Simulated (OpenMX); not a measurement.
# Zr (P6_3/mmc) in OpenMX: notebook, part 2 of 2

OpenMX 3.8.5.

## (3) Single point, LDA, 23.28 Å³/atom

Contents of Zr.dat:

```
System.CurrrentDirectory             ./
System.Name                          Zr
DATA.PATH                            ./DFT_DATA13
level.of.stdout                      1
level.of.fileout                     0
Species.Number                       1
<Definition.of.Atomic.Species
  Zr  Zr7.0-s3p2d2           Zr_CA13
Definition.of.Atomic.Species>

Atoms.Number                         2
Atoms.SpeciesAndCoordinates.Unit     FRAC
<Atoms.SpeciesAndCoordinates
    1  Zr    0.6666666667    0.3333333333    0.7500000000   6.000  6.000
    2  Zr    0.3333333333    0.6666666667    0.2500000000   6.000  6.000
Atoms.SpeciesAndCoordinates>

Atoms.UnitVectors.Unit               Ang
<Atoms.UnitVectors
     3.2320000000    0.0000000000    0.0000000000
    -1.6160000000    2.7989941050    0.0000000000
     0.0000000000    0.0000000000    5.1470000000
Atoms.UnitVectors>

scf.XcType                           LDA
scf.SpinPolarization                 off
scf.ElectronicTemperature            580.226
scf.energycutoff                     400.0
scf.maxIter                          100
scf.EigenvalueSolver                 band
scf.Kgrid                            9 9 5
scf.Mixing.Type                      rmm-diisk
scf.Init.Mixing.Weight               0.05
scf.Min.Mixing.Weight                0.001
scf.Max.Mixing.Weight                0.3
scf.Mixing.History                   25
scf.Mixing.StartPulay                8
scf.criterion                        1.0e-8
MD.Type                              nomd
```

Potentials or basis: OpenMX 2013 LDA set, Zr7.0-s3p2d2, fixed grid of 35 × 35 × 63 points.

Launch:

```bash
$ openmx Zr.dat -nt 1 > Zr.std
```

Zr.out:

```text
Required cutoff energy (Ryd) for 3D-grids = 400.0000
      Used cutoff energy (Ryd) for 3D-grids = 432.1497, 432.1497, 414.0710
  Num. of grids of a-, b-, and c-axes = 35, 35, 63

  Num.Grid1.    35
  Num.Grid2.    35
  Num.Grid3.    63

  Cell_Volume =    314.212900326806 (Bohr^3)
  GridVol     =      0.004071433759 (Bohr^3)
  Cell vectors (bohr) of the grid cell (gtv)
    gtv_a =  0.174502697002,  0.000000000000,  0.000000000000
    gtv_b = -0.087251348501,  0.151123768631,  0.000000000000
    gtv_c =  0.000000000000,  0.000000000000,  0.154387613702
    |gtv_a| =  0.174502697002
    |gtv_b| =  0.174502697001
    |gtv_c| =  0.154387613702

***********************************************************

***********************************************************
                  SCF history at MD= 1
***********************************************************

   SCF=   1  NormRD=  1.000000000000  Uele= -24.074682117589
   SCF=   2  NormRD=  0.405746558786  Uele= -24.093697997746
   SCF=   3  NormRD=  0.379787228835  Uele= -24.111301401446
   SCF=   4  NormRD=  0.258769879737  Uele= -24.192819929148
   SCF=   5  NormRD=  0.177864373295  Uele= -24.243444738986
   SCF=   6  NormRD=  0.123234237035  Uele= -24.274891761430
   SCF=   7  NormRD=  0.085978460962  Uele= -24.294445653564
   SCF=   8  NormRD=  0.060335519479  Uele= -24.306623310487
   SCF=   9  NormRD=  0.002707307026  Uele= -24.327745617421
   SCF=  10  NormRD=  0.000256856707  Uele= -24.327184790008
   SCF=  11  NormRD=  0.000011770660  Uele= -24.327170185982
   SCF=  12  NormRD=  0.000002089513  Uele= -24.327168216682
   SCF=  13  NormRD=  0.000001676384  Uele= -24.327168283239
   SCF=  14  NormRD=  0.000000167907  Uele= -24.327168337322
   SCF=  15  NormRD=  0.000000647001  Uele= -24.327168374629
   SCF=  16  NormRD=  0.000000009030  Uele= -24.327168378117

***********************************************************
        Total energy (Hartree) at MD = 1
***********************************************************

  Uele.        -24.327168378117

  Ukin.         29.040231105997
  UH0.       -1083.583627388262
  UH1.           0.003748386883
  Una.         -53.091860535363
  Unl.          16.080040678779
  Uxc0.         -7.578137595055
  Uxc1.         -7.578137595055
  Ucore.      1009.808980848678
  Uhub.          0.000000000000
  Ucs.           0.000000000000
  Uzs.           0.000000000000
  Uzo.           0.000000000000
  Uef.           0.000000000000
  UvdW           0.000000000000
  Utot.        -96.898762093399

  Note:

  Utot = Ukin+UH0+UH1+Una+Unl+Uxc0+Uxc1+Ucore+Uhub+Ucs+Uzs+Uzo+Uef+UvdW

  Uene:   band energy
  Ukin:   kinetic energy
  UH0:    electric part of screened Coulomb energy
  UH1:    difference electron-electron Coulomb energy
  Una:    neutral atom potential energy
  Unl:    non-local potential energy
  Uxc0:   exchange-correlation energy for alpha spin
  Uxc1:   exchange-correlation energy for beta spin
  Ucore:  core-core Coulomb energy
  Uhub:   LDA+U energy
  Ucs:    constraint energy for spin orientation
  Uzs:    Zeeman term for spin magnetic moment
  Uzo:    Zeeman term for orbital magnetic moment
  Uef:    electric energy by electric field
  UvdW:   semi-empirical vdW energy

  (see also PRB 72, 045121(2005) for the energy contributions)

  Chemical potential (Hartree)      -0.204883215604

***********************************************************
           Eigenvalues (Hartree) of SCF KS-eq.
***********************************************************

   Chemical Potential (Hatree) =  -0.20488321560368
   Number of States            =  24.00000000000001
   Eigenvalues
              Up-spin           Down-spin

   kloop=0
   k1=  -0.44444 k2=  -0.44445 k3=  -0.40000

    1   -1.98560258769103  -1.98560258769103
    2   -1.98508820936720  -1.98508820936720
    3   -1.20279485804758  -1.20279485804758
    4   -1.20063521527701  -1.20063521527701
    5   -1.18340314151937  -1.18340314151937
    6   -1.18016403163885  -1.18016403163885
[... 12 lines left out ...]
   19    0.00666577181506   0.00666577181506
   20    0.02782102637774   0.02782102637774
   [... 18 higher levels ...]

   kloop=1
   k1=  -0.44444 k2=  -0.44445 k3=  -0.20000

    1   -1.98601620888799  -1.98601620888799
    2   -1.98466094987466  -1.98466094987466
    3   -1.20143247415994  -1.20143247415994
    4   -1.19599567342220  -1.19599567342220
    5   -1.18724438237275  -1.18724438237275
    6   -1.18200000922805  -1.18200000922805
[... 12 lines left out ...]
   19    0.01342071822017   0.01342071822017
   20    0.04573475834533   0.04573475834533
   [... 18 higher levels ...]

   [... 200 further k-points ...]

   kloop=202
   k1=   0.00000 k2=  -0.00000 k3=   0.00000

    1   -1.99185252157214  -1.99185252157214
    2   -1.98573656524180  -1.98573656524180
    3   -1.20676052338710  -1.20676052338710
    4   -1.17390912223200  -1.17390912223200
    5   -1.17390911592587  -1.17390911592587
    6   -1.16974162356186  -1.16974162356186
[... 12 lines left out ...]
   19   -0.04105198776796  -0.04105198776796
   20   -0.04105197176862  -0.04105197176862
   [... 18 higher levels ...]

***********************************************************
                   Mulliken populations
***********************************************************

  Total spin moment (muB)   0.000000000

                    Up spin      Down spin     Sum           Diff
      1   Zr      5.999999998  5.999999998  11.999999996   0.000000000
      2   Zr      6.000000002  6.000000002  12.000000004   0.000000000

 Sum of MulP: up   =    12.00000 down          =    12.00000
              total=    24.00000 ideal(neutral)=    24.00000

  Decomposed Mulliken populations

    1   Zr          Up spin      Down spin     Sum           Diff
            multiple
  s           0    0.998355678  0.998355678   1.996711355   0.000000000
   sum over m      0.998355678  0.998355678   1.996711355   0.000000000
  s           1    0.338818146  0.338818146   0.677636291   0.000000000
   sum over m      0.338818146  0.338818146   0.677636291   0.000000000
  s           2    0.008277683  0.008277683   0.016555366   0.000000000
   sum over m      0.008277683  0.008277683   0.016555366   0.000000000
   sum over m+mul  1.345451506  1.345451506   2.690903013   0.000000000
  px          0    1.000241656  1.000241656   2.000483311   0.000000000
  py          0    1.000241661  1.000241661   2.000483321   0.000000000
  pz          0    0.999748739  0.999748739   1.999497477   0.000000000
   sum over m      3.000232055  3.000232055   6.000464110   0.000000000
  px          1    0.110269929  0.110269929   0.220539858   0.000000000
  py          1    0.110270339  0.110270339   0.220540678   0.000000000
  pz          1    0.092975712  0.092975712   0.185951425   0.000000000
   sum over m      0.313515980  0.313515980   0.627031961   0.000000000
   sum over m+mul  3.313748035  3.313748035   6.627496071   0.000000000
  d3z^2-r^2   0    0.298589568  0.298589568   0.597179136   0.000000000
  dx^2-y^2    0    0.285420291  0.285420291   0.570840583   0.000000000
  dxy         0    0.285418714  0.285418714   0.570837427   0.000000000
  dxz         0    0.243171456  0.243171456   0.486342912   0.000000000
  dyz         0    0.243172762  0.243172762   0.486345525   0.000000000
   sum over m      1.355772791  1.355772791   2.711545582   0.000000000
  d3z^2-r^2   1   -0.004691474 -0.004691474  -0.009382948   0.000000000
  dx^2-y^2    1   -0.003080768 -0.003080768  -0.006161536   0.000000000
  dxy         1   -0.003080726 -0.003080726  -0.006161452   0.000000000
  dxz         1   -0.002059605 -0.002059605  -0.004119211   0.000000000
  dyz         1   -0.002059761 -0.002059761  -0.004119523   0.000000000
   sum over m     -0.014972335 -0.014972335  -0.029944669   0.000000000
   sum over m+mul  1.340800456  1.340800456   2.681600913   0.000000000

    2   Zr          Up spin      Down spin     Sum           Diff
            multiple
  s           0    0.998355678  0.998355678   1.996711355   0.000000000
   sum over m      0.998355678  0.998355678   1.996711355   0.000000000
  s           1    0.338818146  0.338818146   0.677636291   0.000000000
   sum over m      0.338818146  0.338818146   0.677636291   0.000000000
  s           2    0.008277683  0.008277683   0.016555366   0.000000000
   sum over m      0.008277683  0.008277683   0.016555366   0.000000000
   sum over m+mul  1.345451506  1.345451506   2.690903013   0.000000000
  px          0    1.000241656  1.000241656   2.000483311   0.000000000
  py          0    1.000241661  1.000241661   2.000483321   0.000000000
  pz          0    0.999748739  0.999748739   1.999497477   0.000000000
   sum over m      3.000232055  3.000232055   6.000464110   0.000000000
  px          1    0.110269929  0.110269929   0.220539859   0.000000000
  py          1    0.110270339  0.110270339   0.220540679   0.000000000
  pz          1    0.092975712  0.092975712   0.185951425   0.000000000
   sum over m      0.313515981  0.313515981   0.627031962   0.000000000
   sum over m+mul  3.313748036  3.313748036   6.627496072   0.000000000
  d3z^2-r^2   0    0.298589569  0.298589569   0.597179138   0.000000000
  dx^2-y^2    0    0.285420292  0.285420292   0.570840584   0.000000000
  dxy         0    0.285418714  0.285418714   0.570837429   0.000000000
  dxz         0    0.243171456  0.243171456   0.486342913   0.000000000
  dyz         0    0.243172763  0.243172763   0.486345526   0.000000000
   sum over m      1.355772795  1.355772795   2.711545589   0.000000000
  d3z^2-r^2   1   -0.004691474 -0.004691474  -0.009382948   0.000000000
  dx^2-y^2    1   -0.003080768 -0.003080768  -0.006161536   0.000000000
  dxy         1   -0.003080726 -0.003080726  -0.006161452   0.000000000
  dxz         1   -0.002059605 -0.002059605  -0.004119211   0.000000000
  dyz         1   -0.002059761 -0.002059761  -0.004119523   0.000000000
   sum over m     -0.014972335 -0.014972335  -0.029944670   0.000000000
   sum over m+mul  1.340800460  1.340800460   2.681600919   0.000000000

***********************************************************
       xyz-coordinates (Ang) and forces (Hartree/Bohr)
***********************************************************

<coordinates.forces
  2
    1    Zr     1.61600   0.93300   3.86025   0.000000000928 -0.000051033255  0.000108165752
    2    Zr    -0.00000   1.86600   1.28675  -0.000000000927  0.000051033255 -0.000108165752
coordinates.forces>

***********************************************************
       Fractional coordinates of the final structure
***********************************************************

     1     Zr     0.66666666670000   0.33333333330000   0.75000000000000
     2     Zr     0.33333333330000   0.66666666670000   0.25000000000000
```

What came out:

```yaml
Free_energy: -2636.7666 eV
Largest_force: 0.006 eV/Å
Band_gap_on_the_k_mesh: none (metal or under the smearing width)
```

Caveat: the basis of atomic orbitals isn't converged, which shifts pressures, moduli and gaps.

## (4) Single point, LDA, 22.82 Å³/atom (volume scaled by 0.98)

Zr.dat: that of step 3 with these lines changed.

```diff
@@ -19,5 +19,5 @@
 <Atoms.UnitVectors
-     3.2320000000    0.0000000000    0.0000000000
-    -1.6160000000    2.7989941050    0.0000000000
-     0.0000000000    0.0000000000    5.1470000000
+     3.2103080712    0.0000000000    0.0000000000
+    -1.6051540356    2.7802083436    0.0000000000
+     0.0000000000    0.0000000000    5.1124553350
 Atoms.UnitVectors>
@@ -27,3 +27,2 @@
 scf.ElectronicTemperature            580.226
-scf.energycutoff                     400.0
 scf.maxIter                          100
@@ -39 +38,3 @@
 MD.Type                              nomd
+scf.Ngrid                            35 35 63
+scf.energycutoff                     400.0
```

Launch:

```bash
$ openmx Zr.dat -nt 1 > Zr.std
```

It converged, with:

```
Free energy            : -2636.7906 eV
Largest force          : 0.009 eV/Å
Band gap on the k mesh : none (metal or under the smearing width)
```

Caveat: the basis of atomic orbitals isn't converged, which shifts pressures, moduli and gaps.

## (5) Single point, LDA, 23.75 Å³/atom (volume scaled by 1.02)

Zr.dat: that of step 4 with these lines changed.

```diff
@@ -19,5 +19,5 @@
 <Atoms.UnitVectors
-     3.2103080712    0.0000000000    0.0000000000
-    -1.6051540356    2.7802083436    0.0000000000
-     0.0000000000    0.0000000000    5.1124553350
+     3.2534045973    0.0000000000    0.0000000000
+    -1.6267022986    2.8175310300    0.0000000000
+     0.0000000000    0.0000000000    5.1810870861
 Atoms.UnitVectors>
```

Launch:

```bash
$ openmx Zr.dat -nt 1 > Zr.std
```

It converged, with:

```yaml
Free_energy: -2636.7319 eV
Largest_force: 0.007 eV/Å
Band_gap_on_the_k_mesh: none (metal or under the smearing width)
```

Caveat: the basis of atomic orbitals isn't converged, which shifts pressures, moduli and gaps.

## (6) Single point, LDA, 22.35 Å³/atom (volume scaled by 0.96)

Zr.dat: that of step 5 with these lines changed.

```diff
@@ -19,5 +19,5 @@
 <Atoms.UnitVectors
-     3.2534045973    0.0000000000    0.0000000000
-    -1.6267022986    2.8175310300    0.0000000000
-     0.0000000000    0.0000000000    5.1810870861
+     3.1883189697    0.0000000000    0.0000000000
+    -1.5941594848    2.7611652231    0.0000000000
+     0.0000000000    0.0000000000    5.0774374186
 Atoms.UnitVectors>
```

Potentials or basis: OpenMX 2013 LDA set, Zr7.0-s3p2d2, fixed grid of 35 × 35 × 63 points.

Launch:

```bash
$ openmx Zr.dat -nt 1 > Zr.std
```

The run converged. Its results:

```
Free energy            : -2636.8028 eV
Largest force          : 0.005 eV/Å
Band gap on the k mesh : none (metal or under the smearing width)
```

Caveat: the basis of atomic orbitals isn't converged, which shifts pressures, moduli and gaps.

## (7) Single point, LDA, 24.21 Å³/atom (volume scaled by 1.04)

Zr.dat: that of step 6 with these lines changed.

```diff
@@ -19,5 +19,5 @@
 <Atoms.UnitVectors
-     3.1883189697    0.0000000000    0.0000000000
-    -1.5941594848    2.7611652231    0.0000000000
-     0.0000000000    0.0000000000    5.0774374186
+     3.2745311931    0.0000000000    0.0000000000
+    -1.6372655966    2.8358271987    0.0000000000
+     0.0000000000    0.0000000000    5.2147314515
 Atoms.UnitVectors>
```

Launch:

```bash
$ openmx Zr.dat -nt 1 > Zr.std
```

The run converged. Its results:

```
Free energy            : -2636.6874 eV
Largest force          : 0.010 eV/Å
Band gap on the k mesh : none (metal or under the smearing width)
```

Caveat: the basis of atomic orbitals isn't converged, which shifts pressures, moduli and gaps.

## (8) Single point, LDA, 21.88 Å³/atom (volume scaled by 0.94)

Zr.dat: that of step 7 with these lines changed.

```diff
@@ -19,5 +19,5 @@
 <Atoms.UnitVectors
-     3.2745311931    0.0000000000    0.0000000000
-    -1.6372655966    2.8358271987    0.0000000000
-     0.0000000000    0.0000000000    5.2147314515
+     3.1660223034    0.0000000000    0.0000000000
+    -1.5830111517    2.7418557436    0.0000000000
+     0.0000000000    0.0000000000    5.0419297016
 Atoms.UnitVectors>
```

Launch:

```bash
$ openmx Zr.dat -nt 1 > Zr.std
```

It converged, with:

```
Free energy            : -2636.8021 eV
Largest force          : 0.006 eV/Å
Band gap on the k mesh : none (metal or under the smearing width)
```

Caveat: the basis of atomic orbitals isn't converged, which shifts pressures, moduli and gaps.

## (9) Single point, LDA, 24.68 Å³/atom (volume scaled by 1.06)

Zr.dat: that of step 8 with these lines changed.

```diff
@@ -19,5 +19,5 @@
 <Atoms.UnitVectors
-     3.1660223034    0.0000000000    0.0000000000
-    -1.5830111517    2.7418557436    0.0000000000
-     0.0000000000    0.0000000000    5.0419297016
+     3.2953886421    0.0000000000    0.0000000000
+    -1.6476943210    2.8538902793    0.0000000000
+     0.0000000000    0.0000000000    5.2479471970
 Atoms.UnitVectors>
```

Potentials or basis: OpenMX 2013 LDA set, Zr7.0-s3p2d2, fixed grid of 35 × 35 × 63 points.

Launch:

```bash
$ openmx Zr.dat -nt 1 > Zr.std
```

It converged, with:

* Free energy: -2636.6340 eV
* Largest force: 0.005 eV/Å
* Band gap on the k mesh: none (metal or under the smearing width)

Caveat: the basis of atomic orbitals isn't converged, which shifts pressures, moduli and gaps.

## (10) Equation of state, LDA

This step only gathers the single runs of the series.

Results (log left out):

| Item | Value |
| --- | --- |
| Equilibrium volume | 22.14 Å³/atom |
| Bulk modulus at fixed shape and positions | 110 GPa |
| Pressure derivative of the bulk modulus | 3.4 |

Energy against volume, from the lowest point:
| volume (Å³/atom) | energy (meV/atom) |
| --- | --- |
| 21.884 | 0.38 |
| 22.350 | 0.00 |
| 22.815 | 6.12 |
| 23.281 | 18.13 |
| 23.746 | 35.46 |
| 24.212 | 57.69 |
| 24.678 | 84.42 |

Caveat: volumes in these bases differ from converged ones by about 1 %, for some elements by several; the cell was scaled at fixed shape and fractional positions, which overstates the stiffness of a crystal with free parameters, most of all of layers and chains; the basis of atomic orbitals isn't converged, which shifts pressures, moduli and gaps.

## (11) Phonons, PBE

Potentials or basis: OpenMX 2013 PBE set, Zr7.0-s3p2d2, grid cutoff 560 Ry.

This step only gathers the single runs of the series.

Results:

```
Highest phonon frequency at Γ : 164 cm⁻¹
```

Phonon frequencies in cm⁻¹ (negative: imaginary):
```csv
q point,frequencies
"(0.000, 0.000, 0.000)",0 0 0 64 64 164
```

Caveat: cell and atoms weren't relaxed in this basis first, which shifts the frequencies; the basis of atomic orbitals isn't converged, which shifts pressures, moduli and gaps.
